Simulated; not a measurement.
# MnPd (Pm-3m): settings compared, part 2 of 2

Earlier steps stand in the parts before.

**4. Single point, PBE, collinear spin, ferromagnetic start**

Input file input.yaml:

```yaml
crystal:
  lattice:
    - [3.11012508, 0.0, 0.0]
    - [0.0, 3.11012508, 0.0]
    - [0.0, 0.0, 3.11012508]
  atoms:
    - { symbol: Pd, position: [0.5, 0.5, 0.5] }
    - { symbol: Mn, position: [0.0, 0.0, 0.0], spin: 4.0 }
hamiltonian:
  xc: pbe
  pseudopotentials: { kind: paw }
magnetization:
  spin_polarized: true
kpoints:
  mp_grid: { grid: [9, 9, 9] }
scf:
  occupations: { method: gaussian, width: 0.011 }
output:
  forces: true
  stress: true
  eigenvalues: true
  write_density: true
  write_potential: true
  elf: true
  volumetric_format: npy
```

Potentials or basis: built-in PAW.

Started as:

```console
dft run input.yaml --threads 2 --pin off --max-ram 5632MiB --backend cpu --events-out ev --progress --plain --runs-dir out
```

Standard output:

```text
Warning: RAYON_NUM_THREADS=2 ignored (pool sized by the plan → 2); use --threads N
Engine: dft, x86_64-unknown-linux-gnu
Pseudopotentials: kind: paw
Pseudopotential: Pd, paw, valence charge 18, recommended cutoff 420 eV (normal), Pd.paw
Pseudopotential: Mn, paw, valence charge 15, recommended cutoff 420 eV (normal), Mn.paw
Functional definition: PBE
  parameter kappa = 0.804
  parameter beta = 0.06672455060314922
  exchange = pbe_x(kappa = kappa, mu = beta*pi^2/3)
  correlation = pbe_c(beta = beta)
Crystal: 2 atoms, lattice volume = 30.084 Å³
[... 53 lines left out ...]
  E_aug_tail   = 0.000203  (compensation charges beyond the density's cutoff)
  E_ewald      = -4608.446054
  E_smearing   = -0.000011  (= −TS)
  E_closure    = 0.000000  (closes the sum)
  Σ components = -10871.999443   (vs F -10871.999443, Δ=0.00e0)
--- Forces (eV/Å), atoms counted from 1 ---
  atom   1  Pd     0.00000000    -0.00000000     0.00000000
  atom   2  Mn    -0.00000000    -0.00000000    -0.00000000
  max |Σ_I F_I| component: 4.96e-29 eV/Å
--- Stress (GPa, compression-positive) ---
        0.696473      -0.000000       0.000000
       -0.000000       0.696473       0.000000
        0.000000       0.000000       0.696473
  P = ⅓ Tr σ = 0.6965 GPa (6.965 kbar)
--- Band table (eV; the first three rows and the last of 70) ---
  k-point 0 ↑: bands = ["-67.5695", "-63.9333", "-33.2911", "-33.2911", "-33.2911", "-32.6392", "-32.6392", "-32.6392", "9.2697", "11.9137", "11.9137", "14.0425", "14.0425", "14.0425", "15.4966", "15.4966", "16.4888", "16.4888", "16.4888", "24.8966", "24.8966", "24.8966", "31.4137"]
  k-point 1 ↑: bands = ["-67.5691", "-63.9331", "-33.2953", "-33.2884", "-33.2884", "-32.6458", "-32.6413", "-32.6413", "9.4913", "12.0077", "12.0305", "14.0378", "14.0378", "14.1091", "15.3857", "15.5395", "16.2803", "16.2803", "16.4100", "23.6723", "25.3607", "25.3607", "31.3417"]
  k-point 2 ↑: bands = ["-67.5680", "-63.9325", "-33.3060", "-33.2813", "-33.2813", "-32.6624", "-32.6466", "-32.6466", "10.1253", "12.2796", "12.3306", "14.0391", "14.0391", "14.3024", "15.0703", "15.6616", "15.7924", "15.7924", "16.1861", "21.3822", "26.6066", "26.6066", "31.1461"]
  k-point 34 ↓: bands = ["-67.2713", "-59.7054", "-33.0268", "-33.0264", "-33.0264", "-28.5506", "-28.5506", "-28.5499", "13.0163", "13.0969", "13.0969", "15.6668", "15.6668", "16.2809", "16.8121", "16.8121", "19.7648", "19.7648", "23.5585", "24.8442", "24.8442", "25.3623", "26.2968"]
```

rho_z.tsv:

```text
# z_ang	rho[e/angstrom^3]	rho_spin[e/angstrom^3]
# format = dft-planar-average/11
# lattice	3.110125080	0.000000000	0.000000000
# lattice	0.000000000	3.110125080	0.000000000
# lattice	0.000000000	0.000000000	3.110125080
# sites	2
# site	46	1.555062540	1.555062540	1.555062540
# site	25	0.000000000	0.000000000	0.000000000
0.000000	1.820071e0	4.975179e-1
0.129589	1.676584e0	4.515115e-1
0.259177	1.321048e0	3.428952e-1
0.388766	9.193715e-1	2.276546e-1
0.518354	6.143717e-1	1.399967e-1
0.647943	4.612628e-1	8.415536e-2
0.777531	4.576298e-1	5.198274e-2
0.907120	5.992548e-1	3.532381e-2
1.036708	8.692536e-1	2.780713e-2
1.166297	1.204132e0	2.529880e-2
1.295885	1.512510e0	2.744589e-2
1.425474	1.720997e0	3.319354e-2
1.555063	1.793508e0	3.650203e-2
1.684651	1.720997e0	3.319354e-2
1.814240	1.512510e0	2.744589e-2
1.943828	1.204132e0	2.529880e-2
2.073417	8.692536e-1	2.780713e-2
2.203005	5.992548e-1	3.532381e-2
2.332594	4.576298e-1	5.198274e-2
2.462182	4.612628e-1	8.415536e-2
2.591771	6.143717e-1	1.399967e-1
2.721359	9.193715e-1	2.276546e-1
2.850948	1.321048e0	3.428952e-1
2.980537	1.676584e0	4.515115e-1
```

It took 2.7 s on 2 threads of AMD EPYC 7R13 (Zen 3), shared host; peak memory 0.39 GiB.

What came out:

```yaml
Free_energy: -10871.9994 eV
Pressure: 0.7 GPa
Band_gap_on_the_k_mesh: none (metal or under the smearing width)
Net_moment: 4.30 μB per cell
Absolute_moment: 4.39 μB per cell
Site_moments: Pd +0.31; Mn +3.87 μB
```

**5. Relaxation of cell and atoms, PBE, collinear spin, ferromagnetic start**

input.yaml: that of step 4 with these lines changed.

```diff
@@ -16,3 +16,3 @@
 scf:
-  occupations: { method: gaussian, width: 0.011 }
+  occupations: { method: fermi_dirac, width: 0.05 }
 output:
@@ -21,5 +21,5 @@
   eigenvalues: true
-  write_density: true
-  write_potential: true
-  elf: true
-  volumetric_format: npy
+relax:
+  f_tol: 0.01
+  max_steps: 40
+  cell: { stress_tol: 0.05 }
```

Potentials or basis: built-in PAW.

Started as:

```console
dft run input.yaml --threads 2 --pin off --max-ram 5632MiB --backend cpu --events-out ev --progress --plain --runs-dir out
```

Standard output:

```text
Warning: RAYON_NUM_THREADS=2 ignored (pool sized by the plan → 2); use --threads N
[... 9 set-up lines as earlier in the session ...]
Crystal: 2 atoms, lattice volume = 30.084 Å³
Basis set: ecut = 420 eV, 619 PW (Γ), exchange–correlation on 48×48×48 points (8 copies of the dense FFT grid, shifted against one another)
Bands: 23, of which v1, the nominal top of the filled ones, is band 17 counted from 1 (16 counted from 0)
[... 2 set-up lines as earlier in the session ...]
Magnetic group: BNS 221.92 (UNI 1594), of the structure as read, at distance tolerance 3.1e-5 Å
k-points: 35 of 729
[... 6 set-up lines as earlier in the session ...]
Starting moments: Σ|m| = 4 μB on 1 of 2 sites
[... 1 set-up line as earlier in the session ...]
Functional: x = pbe(κ = 0.804, μ = 0.2195149727645171), c = pbe(β = 0.06672455060314922)
SCF iter   1: F=—  HF=-10873.763188 eV  |F-HF|=—  |Δ(HF+E_count)|=         —  Δρ=1.34e-1 (↑8.50e-2 ↓1.34e-1)  dr2=1.98e1  dr2_m=2.97e-1  M=4.447 μB ∫|m|=4.464 μB  β_m=0.30  ethr=3.10e-3  ⟨swp⟩=4.9  Hψ=6162  notcnv=0
Mixer restart at iter 1: flushing history
preconditioner: auto → none  [metal: Δε(μ)=0.037 eV  Ē_g=8.189 eV  σ=0.050 eV  W_gap=0.18  n_scr=6 (ndim 8)  ℏωp=27.9 eV  f_vac=0.000  D(μ)=1.89/eV (n_scr^D=18)  sad-step TF]
SCF iter   2: F=—  HF=-10872.255531 eV  |F-HF|=—  |Δ(HF+E_count)|=    1.51e0  Δρ=5.07e-2 (↑2.78e-2 ↓5.07e-2)  dr2=2.52e0  dr2_m=7.69e-2  M=4.358 μB ∫|m|=4.393 μB  β_m=0.37  ethr=3.10e-3  ⟨swp⟩=3.0  Hψ=3671  notcnv=0  defer=41
SCF iter   3: F=—  HF=-10871.986326 eV  |F-HF|=—  |Δ(HF+E_count)|=   2.69e-1  Δρ=1.85e-2 (↑1.85e-2 ↓1.30e-2)  dr2=1.05e-1  dr2_m=2.73e-2  M=4.325 μB ∫|m|=4.381 μB  β_m=0.47  ethr=3.10e-3  ⟨swp⟩=2.3  Hψ=2837  notcnv=0  defer=46
SCF iter   4: F=—  HF=-10871.998571 eV  |F-HF|=—  |Δ(HF+E_count)|=         —  Δρ=9.81e-3 (↑5.42e-3 ↓9.81e-3)  dr2=1.93e-2  dr2_m=8.92e-3  M=4.354 μB ∫|m|=4.422 μB  β_m=0.47  ethr=3.18e-4  ⟨swp⟩=2.8  Hψ=3256  notcnv=0  defer=49
Mixer restart at iter 4: flushing history
[... 56 lines left out ...]
Free energy (F): -10872.009820 eV
Harris-Foulkes:  -10872.009820 eV  (|F-HF|=0.00e0)
Internal energy: -10871.992777 eV  (E = F + TS)
E sigma→0 (E₀):  -10872.001298 eV
Entropy (-TS):   -0.017043 eV (-8.522 meV/atom)
Fermi energy:    17.132607 eV
--- Per-component energies (eV) ---
  E_band       = -405.107518
  E_kinetic    = 813.901930
  E_local      = -3747.328914  (includes V_loc(G=0)·N_el)
  E_nonlocal   = 465.254259
  E_hartree    = 1526.268180
  E_xc         = -280.852807
  E_vxc        = -355.062574  (∫ρ·V_xc dr)
  E_paw        = -5054.483127  (= ΣΔE_a)
  E_vpaw       = -634.408828  (= ΣTr[D̂ρ^β])
  E_aug_tail   = 0.000217  (compensation charges beyond the density's cutoff)
  E_ewald      = -4594.752513
  E_smearing   = -0.017043  (= −TS)
  E_closure    = -0.000000  (closes the sum)
  Σ components = -10872.009820   (vs F -10872.009820, Δ=0.00e0)
--- Forces (eV/Å), atoms counted from 1 ---
  atom   1  Pd     0.00000000    -0.00000000    -0.00000000
  atom   2  Mn     0.00000000     0.00000000     0.00000000
  max |Σ_I F_I| component: 3.81e-30 eV/Å
--- Stress (GPa, compression-positive) ---
       -0.010756      -0.000000      -0.000000
       -0.000000      -0.010756       0.000000
       -0.000000       0.000000      -0.010756
  P = ⅓ Tr σ = -0.0108 GPa (-0.108 kbar)
--- Band table (eV; the first three rows and the last of 70) ---
  k-point 0 ↑: bands = ["-67.7382", "-64.1541", "-33.4609", "-33.4609", "-33.4609", "-32.8592", "-32.8592", "-32.8592", "9.1216", "11.7677", "11.7677", "13.8617", "13.8617", "13.8617", "15.2915", "15.2915", "16.2669", "16.2669", "16.2669", "24.6496", "24.6496", "24.6496", "31.1201"]
  k-point 1 ↑: bands = ["-67.7378", "-64.1539", "-33.4648", "-33.4581", "-33.4581", "-32.8656", "-32.8613", "-32.8613", "9.3416", "11.8607", "11.8826", "13.8578", "13.8578", "13.9277", "15.1825", "15.3337", "16.0613", "16.0613", "16.1892", "23.4264", "25.1086", "25.1086", "31.0519"]
  k-point 2 ↑: bands = ["-67.7368", "-64.1533", "-33.4748", "-33.4510", "-33.4510", "-32.8820", "-32.8667", "-32.8667", "9.9714", "12.1298", "12.1777", "13.8614", "13.8614", "14.1189", "14.8718", "15.4539", "15.5791", "15.5791", "15.9683", "21.1438", "26.3418", "26.3418", "30.8659"]
  k-point 34 ↓: bands = ["-67.4273", "-59.8808", "-33.1811", "-33.1807", "-33.1807", "-28.7246", "-28.7246", "-28.7240", "12.8795", "12.9592", "12.9592", "15.5046", "15.5046", "16.1307", "16.6512", "16.6512", "19.5699", "19.5699", "23.3289", "24.6106", "24.6106", "25.1068", "26.0406"]
--- Relaxed structure (3 steps of the walk, 3 accepted, 1 SCFs on fresh bases) ---
  F+E_penalty+E_count = -10872.00981981 eV   max|allowed force component| = 2.301e-30 eV/Å   (the final SCF, on the basis selected at the relaxed cell)
  cell:  # Å, volume = 30.3536 Å³
    - [3.1193940499792046, 3.611118645726067e-35, 1.2839532962581572e-34]
    - [3.611118645726067e-35, 3.1193940499792046, -1.6049416203226965e-35]
    - [1.2839532962581572e-34, -1.6049416203226965e-35, 3.1193940499792046]
  atoms:
    - { symbol: Pd, position: [0.5, 0.5, 0.5] }
    - { symbol: Mn, position: [-3.0962258668837877e-35, 5.64416173652226e-37, 1.9351411668010106e-36] }
```

Run time: 6.8 s. Hardware: 2 threads of AMD EPYC 7R13 (Zen 3), shared host; peak memory 0.38 GiB.

What came out:

| Item | Value |
| --- | --- |
| Free energy | -10872.0098 eV |
| Relaxed volume | 15.18 Å³/atom |
| Relaxed cell | a = 3.119 Å, b = 3.119 Å, c = 3.119 Å, α = 90.00°, β = 90.00°, γ = 90.00° |
| Space group after relaxing (to 0.05 Å) | Pm-3m (No. 221) |
| Energy gained by relaxing | 0.5 meV/atom |
| Ionic steps | 4 |
| Pressure after relaxing | 0.0 GPa |
| Band gap on the k mesh | none (metal or under the smearing width) |
| Net moment | 4.37 μB per cell |
| Absolute moment | 4.46 μB per cell |
| Site moments | Pd +0.33; Mn +3.92 μB |

Step by step:
```tsv
step	energy change (eV)	largest force (eV/Å)	volume (Å³)
1	0.0000	0.0000	30.08
2	-0.0007	0.0000	30.43
3	-0.0008	0.0000	30.35
4	-0.0009	0.0000	30.35
```

Final structure:
```
CELL_PARAMETERS angstrom
3.11939 0.00000 0.00000
0.00000 3.11939 0.00000
0.00000 0.00000 3.11939
ATOMIC_POSITIONS crystal
Pd 0.50000 0.50000 0.50000
Mn 0.00000 0.00000 0.00000
```

Levels at points of the mesh, in eV from the Fermi level:
Spin up:
```tsv
k point	band 17	band 18	band 19	band 20	band 21	band 22
(0.00, 0.00, 0.00)	-0.87	-0.87	-0.87	7.52	7.52	7.52
```
Spin down:
```tsv
k point	band 12	band 13	band 14	band 15	band 16	band 17
(0.00, 0.00, 0.00)	-2.42	-2.42	-2.42	1.18	1.18	2.22
```

Caveat: the plane-wave basis is chosen anew once the cell has moved, so the energies of steps on either side of that aren't comparable.

**6. Summary**

| task | level | cell | smearing | gap on the mesh (eV) | pressure (GPa) | moment (μB) | relaxed volume (Å³/atom) |
| --- | --- | --- | --- | --- | --- | --- | --- |
| relaxation of cell and atoms | PBEsol+D3(BJ) | relaxed | fermi-dirac 0.05 eV | none | 0.0 | 4.30 | 13.98 |
| relaxation of cell and atoms | LDA | relaxed | fermi-dirac 0.05 eV | none | 0.0 | 4.30 | 13.87 |
| single point | PBE | as given | gaussian 0.011 eV | none | 0.7 | 4.30 | - |
| relaxation of cell and atoms | PBE | relaxed | fermi-dirac 0.05 eV | none | 0.0 | 4.37 | 15.18 |

Alike in all rows: potentials or basis built-in PAW; spin collinear, ferromagnetic start; k mesh 9 × 9 × 9; cutoff (eV) 420.

Caveats: the plane-wave basis is chosen anew once the cell has moved, so the energies of steps on either side of that aren't comparable (some runs); the PAW data sets come from PBE, with cores solved anew for the run's functional, which leaves a small shift of forces and pressure (some runs); pairwise dispersion overbinds metals, which lowers pressure and volume (some runs).

Total energies depend on the potentials used, so only differences within one code and one set of settings carry meaning.
